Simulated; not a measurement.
**Energy ranking of Al₆Fe structures**

These are results of DFT PBE, scalar-relativistic, plane waves, PAW, not measurements. Settings: cutoff 420 eV, Γ-centred meshes spaced at most about 0.3 Å⁻¹, and about 0.25 Å⁻¹ or finer for metals (2π included), Gaussian smearing. Spin is collinear in cells that carry moments; the others ran without spin or lost their moments.

Energies over the elements count from the elements' standard structures at the same level, with no fitted energy shifts.

All energies are static (0 K, no zero-point motion). Larger cells and other orderings weren't all tried, so the list isn't exhaustive. A magnetic state wasn't ruled out in cells without spin, among them Cmcm. The magnetic state reached may not be the lowest.

Invented guesses and database cells were relaxed alike, and ends that match in structure, energy and magnetic state were merged. ΔE counts from the first row. Coordination counts all near atoms (those within 1.25 times the shortest distance at each site). The ends were matched against large subsets of the Crystallography Open Database and the Materials Project, so a missing match doesn't prove that a structure is unreported.

| # | reached from | type and space group | atoms | Å³/atom | coordination | ΔE (meV/atom) | gap on mesh (eV) | moments | in databases |
| --- | --- | --- | --- | --- | --- | --- | --- | --- | --- |
| 1 | a Materials Project cell | Cmcm (No. 63) | 14 | 15.1 | Al 11, Fe 10 | 0 | 0.00 | none | Materials Project |
| 2 | Zn6Mo type (Fm-3m) | Fm-3m (No. 225) | 7 | 16.6 | Al 10, Fe 12 | 242 | 0.00 | parallel, 2.2 μB | no match |
| 3 | CaB6 type (Pm-3m) | Pm-3m (No. 221) | 7 | 34.6 | Al 5, Fe 24 | 1363 | 0.00 | parallel, 3.9 μB | no match |

The lowest: Space group Cmcm (No. 63), orthorhombic, a = 7.426 Å, b = 6.468 Å, c = 8.785 Å. Al on a site of symmetry 2 has 2 Fe at 2.57 Å and 9 Al at 2.63–2.89 Å; Al on a site of symmetry m is surrounded by 1 Fe at 2.43 Å and 10 Al at 2.57–2.98 Å; around Al on a second site of symmetry m lie 2 Fe at 2.52–2.61 Å and 9 Al at 2.70–2.98 Å; Fe has 10 Al at 2.43–2.61 Å. Its energy over the elements is −0.19 eV/atom. A negative formation energy is needed for stability but isn't enough: competing phases decide. Materials Project cells can be hypothetical, and an observed structure of this formula, if there is one, may be missing.

```cif
data_structure
_symmetry_space_group_name_H-M 'Cmcm'
_symmetry_Int_Tables_number 63
_cell_length_a 7.4257
_cell_length_b 6.4681
_cell_length_c 8.7848
_cell_angle_alpha 90.000
_cell_angle_beta 90.000
_cell_angle_gamma 90.000
_cell_volume 421.93
loop_
_atom_site_label
_atom_site_type_symbol
_atom_site_symmetry_multiplicity
_atom_site_Wyckoff_symbol
_atom_site_fract_x
_atom_site_fract_y
_atom_site_fract_z
_atom_site_occupancy
Al1 Al 8 e 0.67705 0.00000 0.50000 1
Al2 Al 8 f 0.50000 0.64633 0.09889 1
Al3 Al 8 g 0.31845 0.70969 0.75000 1
Fe1 Fe 4 c 0.50000 0.96069 0.25000 1
```

The second: Space group Fm-3m (No. 225), cubic, a = 7.745 Å. Al has 2 Fe at 2.74 Å and 8 Al at 2.74 Å; Fe is surrounded by 12 Al at 2.74 Å. Counting all near atoms, the first has Al 11, Fe 10 and the second has Al 10, Fe 12. Cells relaxed within their symmetry can be saddle points. Some structure types and database cells were kept out of the candidates from the start, so a known form may be missing.
